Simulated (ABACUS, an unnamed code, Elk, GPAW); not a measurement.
**RuAl: energy against volume and a worked fit**

The structure is cubic, space group Pm-3m (No. 221). The conventional cell has a = 2.992 Å, b = 2.992 Å, c = 2.992 Å, α = 90.00°, β = 90.00°, γ = 90.00°. Around Ru (site symmetry m-3m) lie 8 Al at 2.59 Å. Al (site symmetry m-3m) has 8 Ru at 2.59 Å as nearest neighbours.

The cell was scaled at fixed shape and fractions and run with the unnamed code, all-electron LAPW, scalar-relativistic; PBE, k mesh 9 × 9 × 9 on the cell of 2 atoms, fermi-dirac occupations of 0.05 eV, no spin polarisation, no spin-orbit coupling. Energies are those that the program minimises, any entropy of the smearing included. For a metal such a mesh isn't converged to the digits shown.

| V (Å³/atom) | energy over the lowest row (meV/atom) |
| --- | --- |
| 12.5837 | 49.15 |
| 12.8514 | 24.41 |
| 13.1192 | ? |
| 13.3869 | 0.69 |
| 13.6547 | 0.00 |
| 13.9224 | 5.75 |
| 14.1901 | 17.29 |

**Question.** Fit the third-order Birch-Murnaghan form, give V0, B0 and B′, and predict the energy left open.

**Answer.** With y = (V0/V)^(2/3), E = E0 + (9 V0 B0/16) [(y - 1)³ B′ + (y - 1)² (6 - 4y)]. Least squares through the rows shown give V0 = 13.5471 Å³/atom, E0 = -0.54 meV, B0 = 203.5 GPa (1 eV/Å³ = 160.218 GPa) and B′ = 4.41, with a largest miss of 0.01 meV. At V = 13.1192 the form with these constants gives 8.55 meV; the run gave 8.56 meV an atom. Other set-ups at this level, from all their volumes (Å³/atom, GPa): ABACUS, PseudoDojo NC SR 0.4.1 PBE standard, plane waves: V0 13.549, B0 204; the unnamed code, unnamed-code PAW (earlier soft set): V0 13.548, B0 204; Elk, all-electron APW+lo, large basis: V0 13.550, B0 203.6; GPAW, GPAW PAW data sets (gpaw-data 1.2.1): V0 13.602, B0 202.4.

Wall time of the runs with 2 atoms in the input: PBE equation of state in the unnamed code (2 runs), 6.4 to 52 s each on one thread. They ran on various Arm Neoverse and Intel Xeon processors. Each time covers all that its run computed. The hosts were shared, so the times are rough. The unnamed code was a development build.
